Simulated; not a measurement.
**³⁹K fingerprints of the forms of KBiF6**

Computed with an electronic-structure code: DFT, r2SCAN, plane waves and PAW, scalar-relativistic, 500 eV cutoff. Q(³⁹K) = 60.30 mb, I = 3/2. The cells come from the Materials Project (computed, not necessarily observed phases), with the atoms as given or relaxed (PBE, cell held). Forces reach 0.5 eV/Å in them. Spin–orbit coupling is left out, which moves gradients at and beside heavy atoms (Bi) by some per cent and at some sites by far more.

Problem. Rank the structures by their largest ³⁹K |C_Q|, smallest first.
A. P-4c2, 16 atoms in the cell run; K site: 8 F at 2.56–2.99 Å
B. Ia-3, 32 atoms in the cell run; K site: 6 F at 2.63 Å

Solution. A (0.944 MHz), B (3.83 MHz).

Time and hardware: of two timed runs behind this, the shorter needed 60 s of wall time and the longer 2.1 min, on one thread of Arm Neoverse V1 or Arm Neoverse V2. Shared hosts; development build.
